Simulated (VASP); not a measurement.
# CoPtO2 (R-3m) in VASP: a series of runs

The runs below take CoPtO2 through single point, with PBE.

Program: VASP 6.6.1. These are calculated values, not measurements. Logs are shortened: lines on timing, memory, paths and dates and some standing lists are left out, and cuts for length are marked.

## (1) The crystal as given

Symmetry: R-3m, No. 166, trigonal system. The conventional cell has a = 2.854 Å, b = 2.854 Å, c = 17.909 Å, α = 90.00°, β = 90.00°, γ = 120.00°. Co (site symmetry -3m) has 6 O at 1.91 Å as nearest neighbours. Around Pt (site symmetry -3m) lie 2 O at 2.01 Å. Around O (site symmetry 3m) lie 3 Co at 1.91 Å and 1 Pt at 2.01 Å.

The cell is a database's computed one.

## (2) Single point, PBE

Contents of INCAR:

```
  PREC = Accurate
  ENCUT = 520
  EDIFF = 1E-7
  ISMEAR = 0
  SIGMA = 0.05
  LREAL = False
  LASPH = True
  NELM = 100
  ALGO = Fast
  ISIF = 2
  LWAVE = False
  LCHARG = False
  GGA = PE
  NBANDS = 24
```

Contents of KPOINTS:

```
Automatic mesh
0
Gamma
  14 14 14
```

Contents of POSCAR:

```
CoPtO2
1.0
    1.4270091439      0.8238841134      5.9697165251
   -1.4270091439      0.8238841134      5.9697165251
    0.0000000000     -1.6477682267      5.9697165251
Co Pt O
1 1 2
Direct
    0.5000000000      0.5000000000      0.5000000000
    0.0000000000      0.0000000000      0.0000000000
    0.8876557831      0.8876557831      0.8876557831
    0.1123442169      0.1123442169      0.1123442169
```

Potentials or basis: VASP PAW PBE potentials, release 64 (Co, Pt, O).

Command:

```bash
$ cat potpaw_PBE.64/Co/POTCAR potpaw_PBE.64/Pt/POTCAR potpaw_PBE.64/O/POTCAR > POTCAR
$ mpirun -np 1 vasp_std > vasp.out
```

OUTCAR:

```text
PREC = Accurate
   ENCUT = 520
   EDIFF = 1E-7
   ISMEAR = 0
   LREAL = False
   LASPH = True
   NELM = 100
   ISIF = 2
   GGA = PE

 ion  position               nearest neighbor table
   1  0.500  0.500  0.500-   4 1.91   4 1.91   3 1.91   3 1.91   4 1.91   3 1.91
   2  0.000  0.000  0.000-   3 2.01   4 2.01
   3  0.888  0.888  0.888-   1 1.91   1 1.91   1 1.91   2 2.01
   4  0.112  0.112  0.112-   1 1.91   1 1.91   1 1.91   2 2.01

  LATTYP: Found a trigonal (rhomboedric) cell.
 ALAT       =     6.1929520844
 COS(alpha) =     0.8938089126

  Lattice vectors:

 A1 = (   1.4270091439,   0.8238841134,   5.9697165251)
 A2 = (  -1.4270091439,   0.8238841134,   5.9697165251)
 A3 = (   0.0000000000,  -1.6477682267,   5.9697165251)

Analysis of symmetry for initial positions (statically):
=====================================================================
 Subroutine PRICEL returns:
 Original cell was already a primitive cell.

 Routine SETGRP: Setting up the symmetry group for a
 trigonal (rhombohedral) supercell.

 Subroutine GETGRP returns: Found 12 space group operations
 (whereof 12 operations were pure point group operations)
 out of a pool of 12 trial point group operations.

The static configuration has the point symmetry D_3d.

Analysis of symmetry for dynamics (positions and initial velocities):
=====================================================================
 Subroutine PRICEL returns:
 Original cell was already a primitive cell.

 Routine SETGRP: Setting up the symmetry group for a
 trigonal (rhombohedral) supercell.

 Subroutine GETGRP returns: Found 12 space group operations
 (whereof 12 operations were pure point group operations)
 out of a pool of 12 trial point group operations.

The dynamic configuration has the point symmetry D_3d.

 Subroutine INISYM returns: Found 12 space group operations
 (whereof 12 operations are pure point group operations),
 and found     1 'primitive' translations

----------------------------------------------------------------------------------------

                                     Primitive cell

  volume of cell :      42.1112

  direct lattice vectors                    reciprocal lattice vectors
     1.427009144  0.823884113  5.969716525     0.350383179  0.202293823  0.055837381
    -1.427009144  0.823884113  5.969716525    -0.350383179  0.202293823  0.055837381
     0.000000000 -1.647768227  5.969716525     0.000000000 -0.404587645  0.055837381

  length of vectors
     6.192952084  6.192952084  6.192952084     0.408422546  0.408422546  0.408422546

  position of ions in fractional coordinates (direct lattice)
     0.500000000  0.500000000  0.500000000
     0.000000000  0.000000000  0.000000000
     0.887655783  0.887655783  0.887655783
     0.112344217  0.112344217  0.112344217

  ion indices of the primitive-cell ions
   primitive index   ion index
                 1           1
                 2           2
                 3           3
                 4           4

----------------------------------------------------------------------------------------

 KPOINTS: Automatic mesh

Automatic generation of k-mesh.
 Grid dimensions read from file:
 generate k-points for:   14   14   14

 Generating k-lattice:

  Cartesian coordinates                     Fractional coordinates (reciprocal lattice)
     0.025027370  0.014449559  0.003988384     0.071428571  0.000000000  0.000000000
    -0.025027370  0.014449559  0.003988384     0.000000000  0.071428571  0.000000000
     0.000000000 -0.028899118  0.003988384    -0.000000000 -0.000000000  0.071428571

  Length of vectors
     0.029173039  0.029173039  0.029173039

  Shift w.r.t. Gamma in fractional coordinates (k-lattice)
     0.000000000  0.000000000  0.000000000

 Subroutine IBZKPT returns following result:
 ===========================================

 Found    288 irreducible k-points:

 Following reciprocal coordinates:
            Coordinates               Weight
  0.000000  0.000000  0.000000      1.000000
  0.071429  0.000000  0.000000      6.000000
  0.142857  0.000000 -0.000000      6.000000
  0.214286  0.000000  0.000000      6.000000
  0.285714  0.000000  0.000000      6.000000
  0.357143  0.000000 -0.000000      6.000000
[... 16 lines left out ...]
  0.214286  0.142857 -0.000000     12.000000
  0.285714  0.142857  0.000000     12.000000
 [... further k-points ...]
   k-points           NKPTS =    288   k-points in BZ     NKDIM =    288   number of bands    NBANDS=     24
   number of dos      NEDOS =    301   number of ions     NIONS =      4
   total plane-waves  NPLWV = 110592
   dimension x,y,z NGX =    48 NGY =   48 NGZ =   48
   dimension x,y,z NGXF=    96 NGYF=   96 NGZF=   96
   ions per type =               1   1   2
   NGX,Y,Z   is equivalent  to a cutoff of  12.89, 12.89, 12.89 a.u.
   NGXF,Y,Z  is equivalent  to a cutoff of  25.77, 25.77, 25.77 a.u.
 SYSTEM =  unknown system
   PREC   = accura    normal or accurate (medium, high low for compatibility)
   ISTART =      0    job   : 0-new  1-cont  2-samecut
   ICHARG =      2    charge: 1-file 2-atom 10-const
   ISPIN  =      1    spin polarized calculation?
   LNONCOLLINEAR =      F non collinear calculations
   LSORBIT =      F    spin-orbit coupling
   LASPH  =      T    aspherical Exc in radial PAW
   ENCUT  =  520.0 eV  38.22 Ry    6.18 a.u.  11.51 11.51 11.51*2*pi/ulx,y,z
   NELM   =    100;   NELMIN=  2; NELMDL= -5     # of ELM steps
   EDIFF  = 0.1E-06   stopping-criterion for ELM
   LREAL  =      F    real-space projection
   EDIFFG = 0.1E-05   stopping-criterion for IOM
   NSW    =      0    number of steps for IOM
   IBRION =     -1    ionic relax: 0-MD 1-quasi-New 2-CG
   NFREE  =      0    steps in history (QN), initial steepest desc. (CG)
   ISIF   =      2    stress and relaxation
   ISYM   =      2    0-nonsym 1-usesym 2-fastsym
   POTIM  = 0.5000    time-step for ionic-motion
   TEBEG  =    0.0;   TEEND  =   0.0 temperature during run
   PSTRESS=    0.0 pullay stress
   NELECT =      31.0000    total number of electrons
   NUPDOWN=      -1.0000    fix difference up-down
   EMIN   =  10.00;   EMAX   =-10.00  energy-range for DOS
   EFERMI =   0.00;   METHOD = LEGACY
   ISMEAR =     0;   SIGMA  =   0.05  broadening in eV -4-tet -1-fermi 0-gaus
   EFERMI_NEDOS =   21; number of points for ismear=-14 and -15
   IALGO  =     68    algorithm
   IMIX   =      4    mixing-type and parameters
     AMIX     =   0.40;   BMIX     =  1.00
     AMIX_MAG =   1.60;   BMIX_MAG =  1.00
  volume/ion in A,a.u.               =      10.53        71.05
  Fermi-wavevector in a.u.,A,eV,Ry     =   1.478187  2.793369 29.729240  2.185038
  Thomas-Fermi vector in A             =   2.592499
   LORBIT       =      0    0 simple, 1 ext, 2 COOP (PROOUT), +10 PAW based schemes
   GGA     = PE    functional components
   LHFCALC =     F    Hartree Fock is set to
   AEXX    =    0.0000 exact exchange contribution
   IVDW    =     0    specifies the selected vdW correction
   LEPSILON=     F    determine dielectric tensor
   LRPA    =     F    only Hartree local field effects (RPA)
 non-spin polarized calculation
 RMM-DIIS sequential band-by-band and
 Gauss-broadening in eV      SIGMA  =   0.05
  energy-cutoff  :      520.00
  volume of cell :       42.11
 maximum number of plane-waves:      1149
 NGX is ok and might be reduce to    48
   NGX = 23   NGY = 23   NGZ = 23

 number of electron      30.9999998 magnetization

 Free energy of the ion-electron system (eV)
  ---------------------------------------------------
  ext. energy  EPLUGINS =         0.00000000
  ---------------------------------------------------
  free energy    TOTEN  =       -26.45410448 eV

  energy without entropy =      -26.45284380  energy(sigma->0) =      -26.45347414

 E-fermi :   8.4597     XC(G=0): -12.5301

 val. band max:        8.4575480740   @ k =  -0.2143  -0.2857   0.1429
 cond. band min:       8.4607441575   @ k =   0.5000   0.5000   0.0000
 fundamental gap:      0.0031960835
 Fermi energy:         8.4597315519

 k-point     1 :       0.0000    0.0000    0.0000
  band No.  band energies     occupation
      1     -13.0156      2.00000
      2     -11.1837      2.00000
      3      -1.0656      2.00000
      4       1.4793      2.00000
      5       2.0023      2.00000
      6       2.0023      2.00000
[... 16 lines left out ...]
     23      23.9388      0.00000
     24      25.5400      0.00000

 k-point     2 :       0.0714    0.0000    0.0000
  band No.  band energies     occupation
      1     -12.9590      2.00000
      2     -11.1790      2.00000
      3      -0.9910      2.00000
      4       1.6196      2.00000
      5       1.8295      2.00000
      6       2.0297      2.00000
[... 16 lines left out ...]
     23      24.0472      0.00000
     24      24.8889      0.00000

 k-point     3 :       0.1429    0.0000   -0.0000
  band No.  band energies     occupation
      1     -12.7963      2.00000
      2     -11.1666      2.00000
      3      -0.7836      2.00000
      4       1.4663      2.00000
      5       1.9967      2.00000
      6       2.1070      2.00000
[... 16 lines left out ...]
     23      23.6256      0.00000
     24      23.9171      0.00000

 k-point     4 :       0.2143    0.0000    0.0000
  band No.  band energies     occupation
      1     -12.5479      2.00000
      2     -11.1533      2.00000
      3      -0.4870      2.00000
      4       1.1053      2.00000
      5       2.2203      2.00000
      6       2.3344      2.00000
[... 16 lines left out ...]
     23      22.4689      0.00000
     24      22.6454      0.00000

 k-point     5 :       0.2857    0.0000    0.0000
  band No.  band energies     occupation
      1     -12.2474      2.00000
      2     -11.1492      2.00000
      3      -0.1661      2.00000
      4       0.8156      2.00000
      5       2.0691      2.00000
      6       2.3505      2.00000
[... 16 lines left out ...]
     23      21.7097      0.00000
     24      22.8427      0.00000

 k-point     6 :       0.3571    0.0000   -0.0000
  band No.  band energies     occupation
      1     -11.9404      2.00000
      2     -11.1675      2.00000
      3       0.0918      2.00000
      4       0.5741      2.00000
      5       1.6881      2.00000
      6       2.4779      2.00000
[... 16 lines left out ...]
     23      21.3850      0.00000
     24      23.0311      0.00000
[... 379 lines left out ...]
 k-point    21 :      -0.0714    0.0714    0.0000
  band No.  band energies     occupation
      1     -12.8526      2.00000
      2     -11.1651      2.00000
      3      -0.8659      2.00000
      4       1.5761      2.00000
      5       1.8788      2.00000
      6       2.0737      2.00000
[... 16 lines left out ...]
     23      23.9742      0.00000
     24      24.0671      0.00000

 k-point    22 :       0.1429    0.1429   -0.0000
  band No.  band energies     occupation
      1     -12.7849      2.00000
      2     -11.1850      2.00000
      3      -0.7322      2.00000
      4       1.4661      2.00000
      5       2.0177      2.00000
      6       2.1016      2.00000
[... 16 lines left out ...]
     23      23.5664      0.00000
     24      23.9134      0.00000

 k-point    23 :       0.2143    0.1429   -0.0000
  band No.  band energies     occupation
      1     -12.6274      2.00000
      2     -11.1826      2.00000
      3      -0.5316      2.00000
      4       1.2524      2.00000
      5       2.1297      2.00000
      6       2.3182      2.00000
[... 16 lines left out ...]
     23      22.8468      0.00000
     24      23.3532      0.00000

 k-point    24 :       0.2857    0.1429    0.0000
  band No.  band energies     occupation
      1     -12.3910      2.00000
      2     -11.1779      2.00000
      3      -0.2637      2.00000
      4       1.0496      2.00000
      5       2.0934      2.00000
      6       2.4667      2.00000
[... 16 lines left out ...]
     23      22.1064      0.00000
     24      22.6229      0.00000

 [... further k-points ...]

------------------------ aborting loop because EDIFF is reached ----------------------------------------

  FORCE on cell =-STRESS in cart. coord.  units (eV):
  Direction    XX          YY          ZZ          XY          YZ          ZX
  --------------------------------------------------------------------------------------
  -------------------------------------------------------------------------------------
  Total        0.0053826      0.0053826      0.1256251     -0.0000000      0.0000000      0.0000000
  in kB        0.2047878      0.2047878      4.7795726     -0.0000000      0.0000000      0.0000000
  external PRESSURE =       1.7297161 kB  Pullay stress =       0.0000000 kB

 VOLUME and BASIS-vectors are now :
 -----------------------------------------------------------------------------
  energy-cutoff  :      520.00
  volume of cell :       42.11
      direct lattice vectors                 reciprocal lattice vectors
     1.427009144  0.823884113  5.969716525     0.350383179  0.202293823  0.055837381
    -1.427009144  0.823884113  5.969716525    -0.350383179  0.202293823  0.055837381
     0.000000000 -1.647768227  5.969716525     0.000000000 -0.404587645  0.055837381

 POSITION                                       TOTAL-FORCE (eV/Angst)
 -----------------------------------------------------------------------------------
      0.00000      0.00000      8.95457        -0.000000     -0.000000      0.000000
      0.00000      0.00000      0.00000         0.000000     -0.000000      0.000000
      0.00000      0.00000     15.89716         0.000000      0.000000      0.017996
      0.00000      0.00000      2.01199         0.000000     -0.000000     -0.017996
 -----------------------------------------------------------------------------------
    total drift:                                0.000000     -0.000000      0.000000

  FREE ENERGIE OF THE ION-ELECTRON SYSTEM (eV)
  ---------------------------------------------------
  free  energy   TOTEN  =       -26.4541044788 eV

  energy  without entropy=      -26.4528438018  energy(sigma->0) =      -26.45347414
```

It took 11 min on 1 thread of Intel Xeon 6975P-C (Granite Rapids), shared host; peak memory 0.56 GiB.

What came out:

```yaml
Free_energy: -26.4541 eV
Pressure: 0.2 GPa
Largest_force: 0.018 eV/Å
Band_gap_on_the_k_mesh: none (metal or under the smearing width)
```

Forces on the atoms (eV/Å):
```
Co   0.000  0.000  0.000
Pt   0.000  0.000  0.000
O    0.000  0.000  0.018
O    0.000  0.000 -0.018
```

Stress tensor (GPa, compression positive):
```
0.02 0.00 0.00
0.00 0.02 0.00
0.00 0.00 0.48
```

Caveat: an odd number of electrons without spin polarisation forces a metal; a magnetic or distorted state may lie lower; the run has no spin polarisation; semilocal functionals often make such compounds metallic where correlation or magnetic order opens a gap, which also shifts bond lengths.

## (3) Single point, PBE

This run uses another cell than the first one, of 10.11 Å³/atom, 0.960 times its volume.

Contents of INCAR:

```
ALGO = Fast
EDIFF = 1E-6
ENCUT = 520
GGA = PE
ISIF = 2
ISMEAR = 0
LASPH = T
LCHARG = F
LREAL = F
LWAVE = F
NBANDS = 24
NELM = 100
PREC = Accurate
SIGMA = 0.05
```

Contents of KPOINTS:

```
k-points
0
Gamma
  14 14 14
```

Contents of POSCAR:

```
CoPtO2
1.0
    1.4031777730      0.8101250650      5.9272474790
   -1.4031777730      0.8101250650      5.9272474790
    0.0000000000     -1.6202501299      5.9272474790
Co Pt O
1 1 2
Direct
    0.5000000000      0.5000000000      0.5000000000
    0.0000000000      0.0000000000      0.0000000000
    0.8880366809      0.8880366809      0.8880366809
    0.1119633191      0.1119633191      0.1119633191
```

Potentials or basis: VASP PAW PBE potentials, release 64 (Co, Pt, O).

Command:

```bash
$ cat potpaw_PBE.64/Co/POTCAR potpaw_PBE.64/Pt/POTCAR potpaw_PBE.64/O/POTCAR > POTCAR
$ mpirun -np 1 vasp_std > vasp.out
```

It took 8.3 min on 1 thread of Intel Xeon 6975P-C (Granite Rapids), shared host; peak memory 0.55 GiB.

The run converged. Its results:

```yaml
Free_energy: -26.4001 eV
Pressure: 10.4 GPa
Largest_force: 0.015 eV/Å
Band_gap_on_the_k_mesh: none (metal or under the smearing width)
```

Forces in eV/Å, atoms in the order of the input:
```
Co   0.000  0.000  0.000
Pt   0.000  0.000  0.000
O    0.000  0.000  0.015
O    0.000  0.000 -0.015
```

Stress tensor (GPa, compression positive):
```
10.16  0.00  0.00
 0.00 10.16  0.00
 0.00  0.00 10.78
```

Levels at points of the mesh, in eV from the Fermi level:
```tsv
k point	band 14	band 15	band 16	band 17	band 18	band 19
(0.00, 0.00, 0.00)	-1.82	-1.82	-1.75	1.72	1.72	2.67
(0.50, 0.00, 0.00)	-1.17	-0.15	0.91	1.16	1.17	2.28
(0.50, 0.50, 0.00)	-1.20	-0.15	0.03	1.60	2.11	2.27
(0.50, 0.50, 0.50)	-1.09	-0.94	-0.94	1.27	1.27	3.87
```

Caveat: an odd number of electrons without spin polarisation forces a metal; a magnetic or distorted state may lie lower; the run has no spin polarisation; semilocal functionals often make such compounds metallic where correlation or magnetic order opens a gap, which also shifts bond lengths.
